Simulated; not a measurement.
Input and command of a plane-wave DFT calculation:

```yaml
crystal:
  lattice:
    - [-3.3061679222, 3.3061679222, 2.0752854791]
    - [3.3061679222, -3.3061679222, 2.0752854791]
    - [3.3061679222, 3.3061679222, -2.0752854791]
  atoms:
    - { symbol: Ti, position: [0.6086975175, 0.2165475175, 0.825245035] }
    - { symbol: Ti, position: [0.2165475175, 0.3913024825, 0.60785] }
    - { symbol: Ti, position: [0.7834524825, 0.6086975175, 0.39215] }
    - { symbol: Ti, position: [0.3913024825, 0.7834524825, 0.174754965] }
    - { symbol: O, position: [0.908870145, 0.3107496375, 0.2196197825] }
    - { symbol: O, position: [0.3107496375, 0.091129855, 0.4018794925] }
    - { symbol: O, position: [0.6892503625, 0.908870145, 0.5981205075] }
    - { symbol: O, position: [0.091129855, 0.6892503625, 0.7803802175] }
    - { symbol: O, position: [0.5, 0.5, 0.0] }
basis:
  ecutwfc: 130
kpoints:
  mp_grid: { grid: [10, 10, 10] }
hamiltonian:
  xc: pbe
scf:
  occupations: { method: gaussian, width: 0.1 }
  max_iter: 73
output:
  forces: true
  stress: true
  eigenvalues: true
```

```bash
dft run input.yaml --threads 2 --pin off --max-ram 5120MiB --backend cpu --events-out ev --progress --plain --runs-dir out
```

Processor: Intel(R) Xeon(R) Processor @ 2.50GHz (Skylake/Cascade Lake), 2 threads, on a host shared with other jobs.

Q: Estimate time, memory and problem size.

A: About 19 s on 2 threads of Intel(R) Xeon(R) Processor @ 2.50GHz (Skylake/Cascade Lake) (shared host), peak memory 0.42 GiB. It solves 48 bands at 144 k points (the mesh reduced by the symmetry that the task leaves, which can be less than the crystal's) with about 303 plane waves, in 9 SCF iterations.
